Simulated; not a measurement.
**SiO2: a one-atom displacement scan**

This session takes SiO2 and sets out to map the energy as atom 1 (Si) is pushed off its site.

Program: an electronic-structure code. Level of theory: DFT PBE, scalar-relativistic, plane waves, PAW. These are calculated values, not measurements.

### Step 1. The system as given

Symmetry: P4_2/mnm, No. 136, tetragonal system. The conventional cell has a = 4.236 Å, b = 4.236 Å, c = 2.690 Å, α = 90.00°, β = 90.00°, γ = 90.00°. Si (site symmetry mmm) has 6 O at 1.77 to 1.84 Å as nearest neighbours. O (site symmetry m2m) has 3 Si at 1.77 to 1.84 Å as nearest neighbours.

As a file:

```cif
data_structure
_symmetry_space_group_name_H-M 'P4_2/mnm'
_symmetry_Int_Tables_number 136
_cell_length_a 4.2361
_cell_length_b 4.2361
_cell_length_c 2.6905
_cell_angle_alpha 90.000
_cell_angle_beta 90.000
_cell_angle_gamma 90.000
_cell_volume 48.28
loop_
_atom_site_label
_atom_site_type_symbol
_atom_site_symmetry_multiplicity
_atom_site_Wyckoff_symbol
_atom_site_fract_x
_atom_site_fract_y
_atom_site_fract_z
_atom_site_occupancy
Si1 Si 2 a 0.50000 0.50000 0.50000 1
O1 O 4 f 0.69302 0.69302 0.00000 1
```

It goes back to an entry of the Materials Project, which need not be the stable form.

It is the result of an earlier relaxation at this level (volume 8.05 Å³/atom; gap on the mesh: 5.04 eV).

### Step 2. The reference cell

The reference gives a free energy of -3547.0190 eV, pressure 0.00 GPa, largest force 0.000 eV/Å and gap on the mesh 5.04 eV. It was computed beforehand with the settings of the runs below.

### Step 3. Next: a one-atom displacement scan

Atom 1 (Si) is moved by x along the Cartesian unit vector (0.000, 0.000, 1.000); the cell and all other atoms stay fixed. Forces below are components along that vector, summed over the moved atoms. In a periodic cell its images move with it.

### Step 4. x = -0.300 Å

Input file input.yaml:

```yaml
crystal:
  lattice:
    - [4.2361165246, 0.0, 0.0]
    - [0.0, 4.2361165246, 0.0]
    - [0.0, 0.0, 2.6904781099]
  atoms:
    - { symbol: Si, position: [0.5, 0.5, 0.3884956548] }
    - { symbol: Si, position: [0.0, 0.0, 0.0] }
    - { symbol: O, position: [0.6930152168, 0.6930152168, 0.0] }
    - { symbol: O, position: [0.1930152168, 0.8069847832, 0.5] }
    - { symbol: O, position: [0.3069847832, 0.3069847832, 0.0] }
    - { symbol: O, position: [0.8069847832, 0.1930152168, 0.5] }
basis:
  ecutwfc: 420
kpoints:
  mp_grid: { grid: [6, 6, 8] }
hamiltonian:
  xc: pbe
scf:
  occupations: { method: gaussian, width: 0.05 }
output:
  forces: true
  stress: true
  eigenvalues: true
```

Started as:

```console
> dft run input.yaml --threads 1 --pin off --max-ram 2560MiB --backend cpu --events-out ev --progress --plain --runs-dir out
```

The log of the run, cut to the lines that bear on the results:

```text
Warning: RAYON_NUM_THREADS=1 ignored (pool sized by the plan → 1); use --threads N
[...]
Pseudopotentials: kind: paw
Pseudopotential: Si, paw, valence charge 4, recommended cutoff 420 eV (normal), Si.paw
Pseudopotential: O, paw, valence charge 6, recommended cutoff 420 eV (normal), O.paw
Functional definition: PBE
[...]
Crystal: 6 atoms, lattice volume = 48.280 Å³
Basis set: ecut = 420 eV, 961 PW (Γ), exchange–correlation on 60×60×36 points (8 copies of the dense FFT grid, shifted against one another)
Bands: 22, of which v1, the nominal top of the filled ones, is band 16 counted from 1 (15 counted from 0)
Symmetry: 4 space group operations
Space group: Cmm2 (ITA 35), of the structure as read, at distance tolerance 3.6e-5 Å
k-points: 65 of 288 (time reversal used)
[...]
SCF iter   1: F=—  HF=-3545.982010 eV  |F-HF|=—  |Δ(HF+E_count)|=         —  Δρ=3.67e-3  dr2=2.94e-3  ethr=1.77e-3  ⟨swp⟩=6.1  Hψ=7980  notcnv=0  defer=3
[...]
SCF iter   7: F=-3545.983087 eV  HF=-3545.983087 eV  |F-HF|=2.49e-9  |Δ(HF+E_count)|=   1.72e-7  Δρ=4.96e-6  dr2=7.56e-9  ethr=3.13e-10  ⟨swp⟩=7.3  Hψ=6083  notcnv=0
[...]
SCF converged after 7 iterations
Free energy (F): -3545.983087 eV
[...]
E sigma→0 (E₀):  -3545.983087 eV
Fermi energy:    12.246682 eV
[...]
--- Forces (eV/Å), atoms counted from 1 ---
  atom   1  Si     0.00000000    -0.00000000     7.37867017
  atom   2  Si     0.00000000    -0.00000000     0.05720261
  atom   3  O      1.99877096     1.99877096    -3.28214771
  atom   4  O      0.10567423    -0.10567423    -0.43576152
  atom   5  O     -1.99877096    -1.99877096    -3.28214771
  atom   6  O     -0.10567423     0.10567423    -0.43576152
[...]
--- Stress (GPa, compression-positive) ---
       10.498921      11.387901       0.000000
       11.387901      10.498921       0.000000
        0.000000       0.000000      15.359769
  P = ⅓ Tr σ = 12.1192 GPa (121.192 kbar)
--- Band table (eV; the first three rows and the last of 65) ---
  k-point 0: bands = ["-12.2993", "-9.0578", "-8.7635", "-8.7149", "-0.5591", "3.3926", "3.7555", "3.9920", "4.7692", "5.0153", "6.9920", "7.1400", "7.5781", "8.9774", "9.1010", "9.8719", "14.6215", "16.1258", "18.0856", "18.4358", "21.0641"]
[...]
```

It took 19 s on 1 thread of AMD EPYC, shared host; peak memory 0.4 GiB.

### Step 5. At x = 0.200 Å

input.yaml, as its differences from that of step 4:

```diff
@@ -6,3 +6,3 @@
   atoms:
-    - { symbol: Si, position: [0.5, 0.5, 0.3884956548] }
+    - { symbol: Si, position: [0.5, 0.5, 0.5743362302] }
     - { symbol: Si, position: [0.0, 0.0, 0.0] }
```

Started as:

```console
> dft run input.yaml --threads 1 --pin off --max-ram 2560MiB --backend cpu --events-out ev --progress --plain --runs-dir out
```

The log of the run, cut to the lines that bear on the results:

```text
Warning: RAYON_NUM_THREADS=1 ignored (pool sized by the plan → 1); use --threads N
[...]
Pseudopotentials: kind: paw
Pseudopotential: Si, paw, valence charge 4, recommended cutoff 420 eV (normal), Si.paw
Pseudopotential: O, paw, valence charge 6, recommended cutoff 420 eV (normal), O.paw
Functional definition: PBE
[...]
Crystal: 6 atoms, lattice volume = 48.280 Å³
Basis set: ecut = 420 eV, 961 PW (Γ), exchange–correlation on 60×60×36 points (8 copies of the dense FFT grid, shifted against one another)
Bands: 22, of which v1, the nominal top of the filled ones, is band 16 counted from 1 (15 counted from 0)
Symmetry: 4 space group operations
Space group: Cmm2 (ITA 35), of the structure as read, at distance tolerance 3.6e-5 Å
k-points: 65 of 288 (time reversal used)
[...]
SCF converged after 7 iterations
Free energy (F): -3546.576351 eV
[...]
E sigma→0 (E₀):  -3546.576351 eV
Fermi energy:    12.396049 eV
[...]
--- Forces (eV/Å), atoms counted from 1 ---
  atom   1  Si    -0.00000000     0.00000000    -4.57021134
  atom   2  Si    -0.00000000     0.00000000    -0.04793258
  atom   3  O      0.84736112     0.84736112     2.02718479
  atom   4  O      0.05028312    -0.05028312     0.28184307
  atom   5  O     -0.84736112    -0.84736112     2.02718479
  atom   6  O     -0.05028312     0.05028312     0.28184307
[...]
--- Stress (GPa, compression-positive) ---
        4.425386       4.866009       0.000000
        4.866009       4.425386       0.000000
        0.000000       0.000000       7.100075
  P = ⅓ Tr σ = 5.3169 GPa (53.169 kbar)
--- Band table (eV; the first three rows and the last of 65) ---
  k-point 0: bands = ["-12.2420", "-8.8865", "-8.7292", "-8.6663", "-0.5819", "3.5953", "3.7710", "4.0391", "4.7865", "5.0335", "6.9901", "7.0626", "7.5471", "9.0674", "9.1322", "9.9411", "14.8510", "16.3413", "18.2076", "18.3605", "21.0525"]
[...]
```

Wall time 18 s (1 thread of AMD EPYC, shared host); peak memory 0.39 GiB.

### Step 6. Changing settings: ecutrho_ratio 6, spin_polarized true

input.yaml, as its differences from that of step 5:

```diff
@@ -14,2 +14,3 @@
   ecutwfc: 420
+  ecutrho_ratio: 6
 kpoints:
@@ -22,3 +23,5 @@
   forces: true
+  eigenvalues: true
   stress: true
-  eigenvalues: true
+magnetization:
+  spin_polarized: true
```

Started as:

```console
> dft run input.yaml --threads 1 --pin off --max-ram 2560MiB --backend cpu --events-out ev --progress --plain --runs-dir out
```

The log of the run, cut to the lines that bear on the results:

```text
Warning: RAYON_NUM_THREADS=1 ignored (pool sized by the plan → 1); use --threads N
[...]
Pseudopotentials: kind: paw
Pseudopotential: Si, paw, valence charge 4, recommended cutoff 420 eV (normal), Si.paw
Pseudopotential: O, paw, valence charge 6, recommended cutoff 420 eV (normal), O.paw
Functional definition: PBE
[...]
Crystal: 6 atoms, lattice volume = 48.280 Å³
Basis set: ecut = 420 eV, 961 PW (Γ), exchange–correlation on 72×72×48 points (8 copies of the dense FFT grid, shifted against one another)
Bands: 22, of which v1, the nominal top of the filled ones, is band 16 counted from 1 (15 counted from 0)
Symmetry: 4 space group operations
Space group: Cmm2 (ITA 35), of the structure as read, at distance tolerance 3.6e-5 Å
k-points: 65 of 288 (time reversal used)
[...]
Spin contamination: 0.0000 ħ² per cell (⟨S²⟩ above its minimum at these occupations)
Per-site moments (μB) at R_I (Å): [(0.0, 0.6713272832047372), (0.0, 0.7317338343971352), (0.0, 0.6713272832047372), (0.0, 0.7317338343971352), (0.0, 0.6713272832047373), (0.0, 0.7317338343971352)]
Free energy (F): -3546.576355 eV
[...]
E sigma→0 (E₀):  -3546.576355 eV
Fermi energy:    12.395998 eV
[...]
--- Forces (eV/Å), atoms counted from 1 ---
  atom   1  Si    -0.00000000     0.00000000    -4.57024965
  atom   2  Si    -0.00000000     0.00000000    -0.04793032
  atom   3  O      0.84760809     0.84760809     2.02727065
  atom   4  O      0.05018505    -0.05018505     0.28181947
  atom   5  O     -0.84760809    -0.84760809     2.02727065
  atom   6  O     -0.05018505     0.05018505     0.28181947
[...]
--- Stress (GPa, compression-positive) ---
        4.425493       4.865089       0.000000
        4.865089       4.425493       0.000000
        0.000000       0.000000       7.100574
  P = ⅓ Tr σ = 5.3172 GPa (53.172 kbar)
--- Band table (eV; the first three rows and the last of 130) ---
[... band rows left out ...]
[...]
```

It took 18 s on 1 thread of AMD EPYC, shared host; peak memory 0.44 GiB.

| run | ending | energy change | pressure (GPa) | gap (eV) | force (eV/Å) | cycles | time |
| --- | --- | --- | --- | --- | --- | --- | --- |
| step 5 | converged | 0 | 5.3 | 4.91 | 4.57 | 7 | 18 s |
| variant | converged | 0.0 meV/atom | 5.3 | 4.91 | 4.57 | 8 | 18 s |

With the changed numerical grids and spin polarisation the energy stays within 0.5 meV/atom: no moment was seeded, so none could form, and both runs end non-magnetic.

### Step 7. Point x = -0.100 Å

input.yaml, as its differences from that of step 5:

```diff
@@ -6,3 +6,3 @@
   atoms:
-    - { symbol: Si, position: [0.5, 0.5, 0.5743362302] }
+    - { symbol: Si, position: [0.5, 0.5, 0.4628318849] }
     - { symbol: Si, position: [0.0, 0.0, 0.0] }
```

Started as:

```console
> dft run input.yaml --threads 1 --pin off --max-ram 2560MiB --backend cpu --events-out ev --progress --plain --runs-dir out
```

The log of the run, cut to the lines that bear on the results:

```text
[...]
SCF converged after 7 iterations
Free energy (F): -3546.911036 eV
[...]
E sigma→0 (E₀):  -3546.911036 eV
Fermi energy:    12.487055 eV
[...]
--- Forces (eV/Å), atoms counted from 1 ---
  atom   1  Si     0.00000000    -0.00000000     2.17703018
  atom   2  Si     0.00000000    -0.00000000     0.02709060
  atom   3  O      0.20569540     0.20569540    -0.96398985
  atom   4  O      0.01314068    -0.01314068    -0.13805933
  atom   5  O     -0.20569540    -0.20569540    -0.96398985
  atom   6  O     -0.01314068     0.01314068    -0.13805933
[...]
--- Stress (GPa, compression-positive) ---
        1.072688       1.186890       0.000000
        1.186890       1.072688       0.000000
        0.000000       0.000000       1.812315
  P = ⅓ Tr σ = 1.3192 GPa (13.192 kbar)
--- Band table (eV; the first three rows and the last of 65) ---
  k-point 0: bands = ["-12.2069", "-8.7783", "-8.7382", "-8.6017", "-0.5953", "3.7332", "3.7796", "4.0669", "4.7984", "5.0467", "6.9875", "7.0068", "7.5162", "9.1268", "9.1446", "9.9829", "14.9912", "16.5403", "18.2881", "18.3259", "21.0744"]
[...]
```

It took 17 s on 1 thread of AMD EPYC, shared host; peak memory 0.4 GiB.

### Step 8. x = 0.250 Å

input.yaml, as its differences from that of step 7:

```diff
@@ -6,3 +6,3 @@
   atoms:
-    - { symbol: Si, position: [0.5, 0.5, 0.4628318849] }
+    - { symbol: Si, position: [0.5, 0.5, 0.5929202877] }
     - { symbol: Si, position: [0.0, 0.0, 0.0] }
```

Started as:

```console
> dft run input.yaml --threads 1 --pin off --max-ram 2560MiB --backend cpu --events-out ev --progress --plain --runs-dir out
```

The log of the run, cut to the lines that bear on the results:

```text
[...]
SCF converged after 7 iterations
Free energy (F): -3546.314786 eV
[...]
E sigma→0 (E₀):  -3546.314786 eV
Fermi energy:    12.327902 eV
[...]
--- Forces (eV/Å), atoms counted from 1 ---
  atom   1  Si    -0.00000000     0.00000000    -5.91169138
  atom   2  Si    -0.00000000     0.00000000    -0.05427863
  atom   3  O      1.35308637     1.35308637     2.62562220
  atom   4  O      0.07622210    -0.07622210     0.35734775
  atom   5  O     -1.35308637    -1.35308637     2.62562220
  atom   6  O     -0.07622210     0.07622210     0.35734775
[...]
--- Stress (GPa, compression-positive) ---
        7.083788       7.741312       0.000000
        7.741312       7.083788       0.000000
        0.000000       0.000000      10.905258
  P = ⅓ Tr σ = 8.3576 GPa (83.576 kbar)
--- Band table (eV; the first three rows and the last of 65) ---
  k-point 0: bands = ["-12.2680", "-8.9649", "-8.7227", "-8.7116", "-0.5717", "3.5002", "3.7642", "4.0180", "4.7783", "5.0249", "6.9913", "7.0996", "7.5639", "9.0254", "9.1196", "9.9098", "14.7460", "16.2303", "18.1509", "18.3918", "21.0543"]
[...]
```

Wall time 22 s (1 thread of AMD EPYC, shared host); peak memory 0.4 GiB.

### Step 9. Point x = 0.150 Å

input.yaml, as its differences from that of step 8:

```diff
@@ -6,3 +6,3 @@
   atoms:
-    - { symbol: Si, position: [0.5, 0.5, 0.5929202877] }
+    - { symbol: Si, position: [0.5, 0.5, 0.5557521726] }
     - { symbol: Si, position: [0.0, 0.0, 0.0] }
```

Started as:

```console
> dft run input.yaml --threads 1 --pin off --max-ram 2560MiB --backend cpu --events-out ev --progress --plain --runs-dir out
```

The log of the run, cut to the lines that bear on the results:

```text
[...]
SCF converged after 7 iterations
Free energy (F): -3546.773556 eV
[...]
E sigma→0 (E₀):  -3546.773556 eV
Fermi energy:    12.449300 eV
[...]
--- Forces (eV/Å), atoms counted from 1 ---
  atom   1  Si    -0.00000000     0.00000000    -3.33342426
  atom   2  Si    -0.00000000     0.00000000    -0.03865991
  atom   3  O      0.46849004     0.46849004     1.47709179
  atom   4  O      0.02895759    -0.02895759     0.20891374
  atom   5  O     -0.46849004    -0.46849004     1.47709179
  atom   6  O     -0.02895759     0.02895759     0.20891374
[...]
--- Stress (GPa, compression-positive) ---
        2.443018       2.698237       0.000000
        2.698237       2.443018       0.000000
        0.000000       0.000000       4.044697
  P = ⅓ Tr σ = 2.9769 GPa (29.769 kbar)
--- Band table (eV; the first three rows and the last of 65) ---
  k-point 0: bands = ["-12.2216", "-8.8238", "-8.7344", "-8.6292", "-0.5897", "3.6741", "3.7761", "4.0554", "4.7933", "5.0409", "6.9887", "7.0310", "7.5303", "9.1016", "9.1400", "9.9655", "14.9331", "16.4489", "18.2538", "18.3392", "21.0596"]
[...]
```

Run time: 16 s. Hardware: 1 thread of AMD EPYC, shared host; peak memory 0.4 GiB.

### Step 10. At x = 0.050 Å

input.yaml, as its differences from that of step 9:

```diff
@@ -6,3 +6,3 @@
   atoms:
-    - { symbol: Si, position: [0.5, 0.5, 0.5557521726] }
+    - { symbol: Si, position: [0.5, 0.5, 0.5185840575] }
     - { symbol: Si, position: [0.0, 0.0, 0.0] }
```

Started as:

```console
> dft run input.yaml --threads 1 --pin off --max-ram 2560MiB --backend cpu --events-out ev --progress --plain --runs-dir out
```

The log of the run, cut to the lines that bear on the results:

```text
Warning: RAYON_NUM_THREADS=1 ignored (pool sized by the plan → 1); use --threads N
[...]
Pseudopotentials: kind: paw
Pseudopotential: Si, paw, valence charge 4, recommended cutoff 420 eV (normal), Si.paw
Pseudopotential: O, paw, valence charge 6, recommended cutoff 420 eV (normal), O.paw
Functional definition: PBE
[...]
Crystal: 6 atoms, lattice volume = 48.280 Å³
Basis set: ecut = 420 eV, 961 PW (Γ), exchange–correlation on 60×60×36 points (8 copies of the dense FFT grid, shifted against one another)
Bands: 22, of which v1, the nominal top of the filled ones, is band 16 counted from 1 (15 counted from 0)
Symmetry: 4 space group operations
Space group: Cmm2 (ITA 35), of the structure as read, at distance tolerance 3.6e-5 Å
k-points: 65 of 288 (time reversal used)
[...]
SCF converged after 7 iterations
Free energy (F): -3546.992164 eV
[...]
E sigma→0 (E₀):  -3546.992164 eV
Fermi energy:    12.509485 eV
[...]
--- Forces (eV/Å), atoms counted from 1 ---
  atom   1  Si    -0.00000000     0.00000000    -1.07488509
  atom   2  Si    -0.00000000     0.00000000    -0.01394614
  atom   3  O      0.05113451     0.05113451     0.47575661
  atom   4  O      0.00340259    -0.00340259     0.06865692
  atom   5  O     -0.05113451    -0.05113451     0.47575661
  atom   6  O     -0.00340259     0.00340259     0.06865692
[...]
--- Stress (GPa, compression-positive) ---
        0.268717       0.294915       0.000000
        0.294915       0.268717       0.000000
        0.000000       0.000000       0.453105
  P = ⅓ Tr σ = 0.3302 GPa (3.302 kbar)
--- Band table (eV; the first three rows and the last of 65) ---
  k-point 0: bands = ["-12.1980", "-8.7506", "-8.7406", "-8.5847", "-0.5987", "3.7699", "3.7817", "4.0738", "4.8015", "5.0503", "6.9866", "6.9916", "7.5068", "9.1423", "9.1469", "9.9934", "15.0256", "16.6020", "18.3091", "18.3186", "21.0914"]
[...]
```

Wall time 17 s (1 thread of AMD EPYC, shared host); peak memory 0.4 GiB.

### Step 11. Changing settings: ecutwfc 14.7 Ry

input.yaml, as its differences from that of step 10:

```diff
@@ -13,3 +13,3 @@
 basis:
-  ecutwfc: 420
+  ecutwfc: "14.7 Ry"
 kpoints:
@@ -22,3 +22,3 @@
   forces: true
+  eigenvalues: true
   stress: true
-  eigenvalues: true
```

Started as:

```console
> dft run input.yaml --threads 1 --pin off --max-ram 2560MiB --backend cpu --events-out ev --progress --plain --runs-dir out
```

The log of the run, cut to the lines that bear on the results:

```text
Warning: basis.ecutwfc = 200.00368890801178 eV is below the records' recommended 420 eV, and the density's cutoff is lower with it unless basis.ecutrho_ratio is high enough to keep the records' density cutoff: compare with a run at a higher cutoff
Warning: RAYON_NUM_THREADS=1 ignored (pool sized by the plan → 1); use --threads N
[...]
Pseudopotentials: kind: paw
Pseudopotential: Si, paw, valence charge 4, recommended cutoff 420 eV (normal), Si.paw
Pseudopotential: O, paw, valence charge 6, recommended cutoff 420 eV (normal), O.paw
Functional definition: PBE
[...]
Crystal: 6 atoms, lattice volume = 48.280 Å³
Basis set: ecut = 200.00368890801178 eV, 307 PW (Γ), exchange–correlation on 40×40×30 points (8 copies of the dense FFT grid, shifted against one another)
Bands: 22, of which v1, the nominal top of the filled ones, is band 16 counted from 1 (15 counted from 0)
Symmetry: 4 space group operations
Space group: Cmm2 (ITA 35), of the structure as read, at distance tolerance 3.6e-5 Å
k-points: 65 of 288 (time reversal used)
[...]
SCF iter   7: F=-3520.216464 eV  HF=-3520.216464 eV  |F-HF|=1.03e-8  |Δ(HF+E_count)|=   2.48e-8  Δρ=4.45e-6  dr2=1.43e-8  ethr=3.13e-10  ⟨swp⟩=4.0  Hψ=4505  notcnv=0
[...]
SCF converged after 7 iterations
Free energy (F): -3520.216464 eV
[...]
E sigma→0 (E₀):  -3520.216464 eV
Fermi energy:    12.577336 eV
[...]
--- Forces (eV/Å), atoms counted from 1 ---
  atom   1  Si    -0.00000000     0.00000000    -0.94521098
  atom   2  Si    -0.00000000     0.00000000    -0.01090060
  atom   3  O     -0.12209803    -0.12209803     0.42596866
  atom   4  O     -0.14755363     0.14755363     0.05208642
  atom   5  O      0.12209803     0.12209803     0.42596866
  atom   6  O      0.14755363    -0.14755363     0.05208642
[...]
--- Stress (GPa, compression-positive) ---
        5.619282       0.177843       0.000000
        0.177843       5.619282       0.000000
        0.000000       0.000000      23.938723
  P = ⅓ Tr σ = 11.7258 GPa (117.258 kbar)
--- Band table (eV; the first three rows and the last of 65) ---
  k-point 0: bands = ["-12.9217", "-9.7606", "-9.7508", "-9.5979", "-0.6686", "3.7788", "3.7896", "4.2015", "4.8870", "5.2603", "7.0874", "7.0911", "8.4079", "9.4861", "9.4898", "10.5926", "14.5156", "16.8020", "18.1904", "18.2013", "21.1816"]
[...]
```

Wall time 7.4 s (1 thread of AMD EPYC, shared host); peak memory 0.33 GiB.

| run | ending | energy change | pressure (GPa) | gap (eV) | force (eV/Å) | cycles | time |
| --- | --- | --- | --- | --- | --- | --- | --- |
| step 10 | converged | 0 | 0.3 | 5.03 | 1.07 | 7 | 17 s |
| variant | converged | +4.46 eV/atom | 11.7 | 3.88 | 0.95 | 7 | 7.4 s |

Changing the cutoff moves the energy by +4.46 eV/atom, and the pressure goes from 0.3 to 11.7 GPa, the gap on the mesh goes from 5.03 to 3.88 eV and the largest force goes from 1.07 to 0.95 eV/Å. The lower cutoff gives the higher energy: the smaller basis describes the state less well. The log warns that the cutoff is under what these potentials recommend, so the shift is basis error. Cost: 7.4 s against 17 s. These settings are too coarse to quote as the system's properties.

### Step 12. Results of the scan

The scan, with free energies counted from the undisturbed cell:

| x (Å) | ΔE (meV/cell) | force on the moved atoms (eV/Å) | pressure (GPa) | gap on the mesh (eV) |
| --- | --- | --- | --- | --- |
| -0.300 | 1035.9 | 7.379 | 12.1 | 4.75 |
| -0.100 | 107.9 | 2.177 | 1.3 | 5.01 |
| 0.000 | 0.0 | 0.000 | 0.0 | 5.04 |
| 0.050 | 26.8 | -1.075 | 0.3 | 5.03 |
| 0.150 | 245.4 | -3.333 | 3.0 | 4.97 |
| 0.200 | 442.6 | -4.570 | 5.3 | 4.91 |
| 0.250 | 704.2 | -5.912 | 8.4 | 4.84 |

Not run, since symmetry makes them alike: 0.300 repeats -0.300, -0.200 repeats 0.200, 0.100 repeats -0.100. Energy, pressure and gap are the same there.

### Step 13. What came out

```
                                                              quantity                                                                                                 value
      force constant along x, from the points at -0.100, 0 and 0.050 Å                                                                                           21.59 eV/Å²
step 6, run with ecutrho_ratio 6, spin_polarized true (against step 5)                                                                                          0.0 meV/atom
                   step 11, run with ecutwfc 14.7 Ry (against step 10)  +4.46 eV/atom; the pressure goes from 0.3 to 11.7 GPa; the gap on the mesh goes from 5.03 to 3.88 eV
```

In words: Near the site the force constant is 21.59 eV/Å²; for the mass of Si against a rigid frame that is a vibration of about 457 cm⁻¹. The undisturbed cell stays the lowest of the sampled points. The gap on the mesh stays between 4.75 and 5.04 eV.
